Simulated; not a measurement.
**Run, CaIn2P2**

The input, for the program (plane waves, PAW):

```yaml
crystal:
  lattice:
    - [2.031239, 3.518205, 0.0]
    - [-2.031239, 3.518205, 0.0]
    - [0.0, 0.0, 17.583196]
  atoms:
    - { symbol: Ca, position: [0.0, 0.0, 0.5] }
    - { symbol: Ca, position: [0.0, 0.0, 0.0] }
    - { symbol: In, position: [0.6667, 0.6666, 0.32934] }
    - { symbol: In, position: [0.3334, 0.3333, 0.82934] }
    - { symbol: In, position: [0.6667, 0.6666, 0.17066] }
    - { symbol: In, position: [0.3333, 0.3333, 0.67066] }
    - { symbol: P, position: [0.3333, 0.3334, 0.39679] }
    - { symbol: P, position: [0.6666, 0.6667, 0.89679] }
    - { symbol: P, position: [0.3333, 0.3334, 0.10321] }
    - { symbol: P, position: [0.6667, 0.6667, 0.60321] }
  symmetry: { tolerance: 0.0003 }
kpoints:
  mp_grid: { grid: [7, 7, 2], shift: [0, 0, 0] }
  band_path:
    path:
      - [0.0, 0.0, 0.0]
      - [0.49999971, -2.9e-07, 0.0]
      - [0.66666637, 0.33333304, 0.0]
      - [0.0, 0.0, 0.0]
      - [0.0, 0.0, 0.5]
      - [0.49999971, -2.9e-07, 0.5]
      - [0.66666637, 0.33333304, 0.5]
      - [0.0, 0.0, 0.5]
      - [0.49999971, -2.9e-07, 0.5]
      - [0.49999971, -2.9e-07, 0.0]
      - [0.66666637, 0.33333304, 0.5]
    npoints: 6
magnetization:
  spin_polarized: false
scf:
  occupations: { method: fermi_dirac }
  lower_state_search: "off"
  max_iter: 200
hamiltonian:
  pseudopotentials: { kind: paw }
  xc: pbe
basis:
  ecutwfc: 420
  fft_grid_basis: typed
output:
  forces: true
  stress: true
  eigenvalues: true
  bader: true
  populations: true
  elf: true
  write_potential: true
  volumetric_format: npy
  dos:
    e_range: [-12, 8]
    de: 0.05
    projected: { site_lists: { Ca: [Ca], In: [In], P: [P] } }
checkpoint:
  read: saved_state
```

The run starts from an earlier solution of this cell. 

Output (shortened):

```
Warning: the atoms were moved onto the symmetric positions of the space group found under crystal.symmetry.tolerance 3.0e-4 (fractional; no operation is sought that the atoms, as they stand in a round, miss by more than twice it, and no atom is moved by as much as it), and the run uses the moved positions.
Pseudopotentials: kind: paw
Pseudopotential: Ca, paw, valence charge 10, recommended cutoff 420 eV (normal), Ca.paw
Pseudopotential: In, paw, valence charge 13, recommended cutoff 420 eV (normal), In.paw
Pseudopotential: P, paw, valence charge 5, recommended cutoff 420 eV (normal), P.paw
Functional definition: PBE
  exchange = pbe_x(kappa = kappa, mu = beta*pi^2/3)
  correlation = pbe_c(beta = beta)
Crystal: 10 atoms, lattice volume = 251.310 Å³
Basis set: ecut = 420 eV, 4907 PW (Γ), exchange–correlation on 60×60×240 points (8 copies of the dense FFT grid, shifted against one another)
Bands: 56, of which v1, the nominal top of the filled ones, is band 46 counted from 1 (45 counted from 0)
Symmetry: 24 space group operations
Space group: P63/mmc (ITA 194), of the structure as read, at distance tolerance 1.9e-3 Å
k-points: 16 of 98
Initial density: read from a saved state, or passed on in memory by an earlier SCF of this step, an earlier step, the calling program or the single point that the run made first
Functional: x = pbe(κ = 0.804, μ = 0.2195), c = pbe(β = 0.0667)
Free energy (F): -29053.9636 eV
Harris-Foulkes:  -29053.9636 eV  (|F-HF|=3.29e-9)
Internal energy: -29053.9606 eV  (E = F + TS)
E sigma→0 (E₀):  -29053.9621 eV
Entropy (-TS):   -0.0030 eV (-0.298 meV/atom)
Fermi energy:    8.3457 eV
--- Stress (GPa, compression-positive) ---
        0.4318       0.0000       0.0000
        0.0000       0.4318       0.0000
        0.0000       0.0000       0.4222
  P = ⅓ Tr σ = 0.4286 GPa (4.286 kbar)
--- Bader charges: 10 sites ---
  site symbol  charge [e]  shift [e]
     0     Ca      1.4085     0.0001
     1     Ca      1.4085     0.0001
     2     In      0.6060     0.0016
     3     In      0.6061     0.0016
     4     In      0.6060     0.0016
     5     In      0.6061     0.0016
     6      P     -1.3103     0.0015
     7      P     -1.3103     0.0015
     8      P     -1.3103     0.0015
     9      P     -1.3103     0.0015
```

Origin: a database entry at a rescaled volume.

The run behind this (10 atoms in its input) took 2.3 min of wall time on one thread (processor not recorded). The program was a development build.
